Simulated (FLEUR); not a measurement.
# TiNi (Pm-3m) in FLEUR: single point with PBE

Aim: the single point of TiNi with PBE.

Program: FLEUR MaX-R8.1 (later development tree). These are calculated values, not measurements. Logs are shortened: lines on timing, memory, paths and dates and some standing lists are left out, and cuts for length are marked.

## Step 1: The crystal as given

The structure is cubic, space group Pm-3m (No. 221). Conventional cell: a = 2.988 Å, b = 2.988 Å, c = 2.988 Å, α = 90.00°, β = 90.00°, γ = 90.00°. Ni (site symmetry m-3m) is surrounded by 8 Ti at 2.59 Å. Ti (site symmetry m-3m) is surrounded by 8 Ni at 2.59 Å.

The cell comes from a database or a generator and needn't be the stable form of this composition.

## Step 2: Single point, PBE, collinear spin, ferromagnetic start

Contents of inp.xml:

```xml
<?xml version="1.0" encoding="UTF-8" standalone="no"?>
<fleurInput fleurInputVersion="0.39">
   <comment>
      TiNi                                                                                                
   </comment>
   <calculationSetup>
      <cutoffs Kmax="4.45" Gmax="13.8" GmaxXC="13.8" numbands="0"/>
      <scfLoop itmax="60" minDistance="0.00001" maxIterBroyd="15" imix="Anderson" alpha="0.05" precondParam="0.0" spinf="2.0" sdNocoIR="T"/>
      <coreElectrons ctail="T" frcor="F" kcrel="0" coretail_lmax="0"/>
      <xcFunctional name="pbe" relativisticCorrections="F"/>
      <magnetism jspins="2"/>
      <soc l_soc="F" theta="0.0" phi="0.0" spav="F"/>
      <expertModes spex="0" secvar="F"/>
      <geometryOptimization l_f="T" forcealpha="1.0" forcemix="BFGS" epsdisp="0.0005" epsforce="0.0002"/>
      <ldaU l_linMix="F" mixParam="0.05" spinf="1.0"/>
   </calculationSetup>
   <cell>
      <bzIntegration valenceElectrons="30.0" mode="hist" fermiSmearingEnergy="0.00183747">
         <kPointListSelection listName="default-1"/>
         <!-- k-points included here -->
         <xi:include xmlns:xi="http://www.w3.org/2001/XInclude" href="kpts.xml"> </xi:include>
      </bzIntegration>
      <!-- symmetry operations included here -->
      <xi:include xmlns:xi="http://www.w3.org/2001/XInclude" href="sym.xml"> </xi:include>
      <bulkLattice scale="1.0">
         <bravaisMatrix>
            <row-1>    5.6466266278934194     0.0000000000000000     0.0000000000000000</row-1>
            <row-2>    0.0000000000000000     5.6466266278934194     0.0000000000000000</row-2>
            <row-3>    0.0000000000000000     0.0000000000000000     5.6466266278934194</row-3>
         </bravaisMatrix>
      </bulkLattice>
   </cell>
   <atomSpecies>
      <species name="Nickel (Ni1.000" element="Ni" atomicNumber="28">
         <mtSphere radius="2.2" gridPoints="747" logIncrement="0.016"/>
         <atomicCutoffs lmax="9" lnonsphr="7"/>
         <electronConfig flipSpins="F">
            <coreConfig>(1s1/2) (2s1/2) (2p1/2) (2p3/2)</coreConfig>
            <valenceConfig>(3s1/2) (3p1/2) (3p3/2) (4s1/2) (3d3/2) (3d5/2)</valenceConfig>
            <stateOccupation state="(3d3/2)" spinUp="1.6" spinDown="1.6"/>
            <stateOccupation state="(3d5/2)" spinUp="2.9" spinDown="1.9"/>
         </electronConfig>
         <energyParameters s="4" p="4" d="3" f="4"/>
         <lo type="SCLO" l="0" n="3" eDeriv="0"/>
         <lo type="SCLO" l="1" n="3" eDeriv="0"/>
         <lo type="SCLO" l="1" n="3" eDeriv="1"/>
         <lo type="SCLO" l="2" n="3" eDeriv="2"/>
         <lo type="SCLO" l="3" n="4" eDeriv="2"/>
      </species>
      <species name="Titanium (1.001" element="Ti" atomicNumber="22">
         <mtSphere radius="2.2" gridPoints="747" logIncrement="0.016"/>
         <atomicCutoffs lmax="9" lnonsphr="7"/>
         <electronConfig flipSpins="F">
            <coreConfig>(1s1/2) (2s1/2) (2p1/2) (2p3/2)</coreConfig>
            <valenceConfig>(3s1/2) (3p1/2) (3p3/2) (4s1/2) (3d3/2) (3d5/2)</valenceConfig>
            <stateOccupation state="(3d3/2)" spinUp="0.4" spinDown="0.4"/>
            <stateOccupation state="(3d5/2)" spinUp="1.1005" spinDown="0.0995"/>
         </electronConfig>
         <energyParameters s="4" p="4" d="3" f="4"/>
         <lo type="SCLO" l="0" n="3" eDeriv="0"/>
         <lo type="SCLO" l="1" n="3" eDeriv="0"/>
         <lo type="SCLO" l="1" n="3" eDeriv="1"/>
         <lo type="SCLO" l="2" n="3" eDeriv="2"/>
         <lo type="SCLO" l="3" n="4" eDeriv="2"/>
      </species>
   </atomSpecies>
   <atomGroups>
      <atomGroup species="Nickel (Ni1.000">
         <relPos label="                   1">.0000000000 .0000000000 .0000000000</relPos>
         <force calculate="T" relaxXYZ="TTT"/>
      </atomGroup>
      <atomGroup species="Titanium (1.001">
         <relPos label="                   2">1.000/2.000 1.000/2.000 1.000/2.000</relPos>
         <force calculate="T" relaxXYZ="TTT"/>
      </atomGroup>
   </atomGroups>
   <output dos="F" band="F" slice="F">
      <checks vchk="F" cdinf="F"/>
      <bandDOS minEnergy="-.5*Htr" maxEnergy="0.5*Htr" sigma="0.015" storeEVData="T"/>
      <vacuumDOS vacdos="F" integ="F" star="F" nstars="0" locx1="0.0" locy1="0.0" locx2="0.0" locy2="0.0" nstm="0" tworkf="0.0"/>
      <unfoldingBand unfoldBand="F" supercellX="1" supercellY="1" supercellZ="1"/>
      <plotting iplot="0" polar="F">
         <plot TwoD="T" vec1="  1.0  0.0  0.0" vec2="  0.0  1.0  0.0" vec3="  0.0  0.0  1.0" zero="  0.0  0.0  0.0" file="plot"/>
      </plotting>
      <chargeDensitySlicing numkpt="0" minEigenval="0.0" maxEigenval="0.0" nnne="0" pallst="F"/>
      <specialOutput eonly="F"/>
      <moessbauerParams electricFieldGradient="T" isomerShift="T" coreHyperfine="T" valenceHyperfine="T"/>
      <magneticCircularDichroism mcd="F" energyLo="-10.0" energyUp="0.0"/>
   </output>
  <!-- We include the file relax.xml here to enable relaxations (see documentation) -->
  <xi:include xmlns:xi="http://www.w3.org/2001/XInclude" href="relax.xml"> <xi:fallback/> </xi:include>
</fleurInput>
```

Contents of crystal.txt:

```
TiNi
&input cartesian=F /
2.9880661300  0.0000000000  0.0000000000
0.0000000000  2.9880661300  0.0000000000
0.0000000000  0.0000000000  2.9880661300
1.8897261246
1.0 1.0 1.0

2
28 0.0000000000  0.0000000000  0.0000000000 : 1.000
22 0.5000000000  0.5000000000  0.5000000000 : 1.001

&kpt div1=9 div2=9 div3=9 gamma=T /
```

Potentials or basis: all-electron, FLAPW.

Launch:

```
inpgen -f crystal.txt -profile fastHighL
# inp.xml edited to the form shown
fleur_MPI
```

The program printed:

```text
Welcome to FLEUR        (www.flapw.de)
      MaX-Release 8.1          (www.max-centre.eu)

 ========== k-point set info ==========
 Selected k-point list: default-1
 k-point list type: mesh
 9 x 9 x 9
 Number of k points: 35

 ------------Calculation Setup---------------------------
 Number of MPI-tasks      :            1
 Number of PE/node        :            1
 Number of OMP-threads    :            1
 Most efficient MPI parallelization for:
           1           5           7          35
 Additional eigenvalue parallelization possible
 Number of basis functions:          350
 Approximate size of matrices (H+S) per k-point:         0.002 GB
 --------------------------------------------------------
 Iteration:     1   Distance:      23.52915650 me/bohr^3
 Iteration:     2   Distance:      19.80757695 me/bohr^3
 Iteration:     3   Distance:      15.07840067 me/bohr^3
 Iteration:     4   Distance:      19.14801205 me/bohr^3
 Iteration:     5   Distance:      22.09075945 me/bohr^3
 Iteration:     6   Distance:      11.91143463 me/bohr^3
 Iteration:     7   Distance:       3.20826463 me/bohr^3
 Iteration:     8   Distance:       3.66725199 me/bohr^3
 Iteration:     9   Distance:       3.11158324 me/bohr^3
 Iteration:    10   Distance:       2.73670077 me/bohr^3
[... 22 lines left out ...]
 Iteration:    33   Distance:       0.00181421 me/bohr^3
 Iteration:    34   Distance:       0.00148281 me/bohr^3
 Iteration:    35   Distance:       0.00049368 me/bohr^3
 Iteration:    36   Distance:       0.00013949 me/bohr^3
 Iteration:    37   Distance:       0.00013267 me/bohr^3
 Iteration:    38   Distance:       0.00003446 me/bohr^3
 Iteration:    39   Distance:       0.00001766 me/bohr^3
 Iteration:    40   Distance:       0.00002888 me/bohr^3
 Iteration:    41   Distance:       0.00001340 me/bohr^3
 Iteration:    42   Distance:       0.00000726 me/bohr^3

 ********************************************************************
 Run finished successfully
 Stop message:
   Structural relaxation: Done
 ********************************************************************
```

It took 5.9 min on 1 thread of Arm Neoverse N1, shared host; peak memory 0.07 GiB.

What came out:

- Free energy: -64618.3215 eV
- Band gap on the k mesh: none (metal or under the smearing width)
- Net moment: 0.00 μB per cell
- Valence electrons inside the program's atomic spheres: Ni 16.92; Ti 9.95 (radii Ni 2.2, Ti 2.2 bohr)

Core levels (eV from the Fermi level):
| atom | levels |
| --- | --- |
| 1 Ni | 1s1/2 -8203.0, 2s1/2 -974.1, 2p1/2 -848.7, 2p3/2 -831.2 |
| 2 Ti | 1s1/2 -4862.5, 2s1/2 -531.5, 2p1/2 -442.6, 2p3/2 -436.8 |
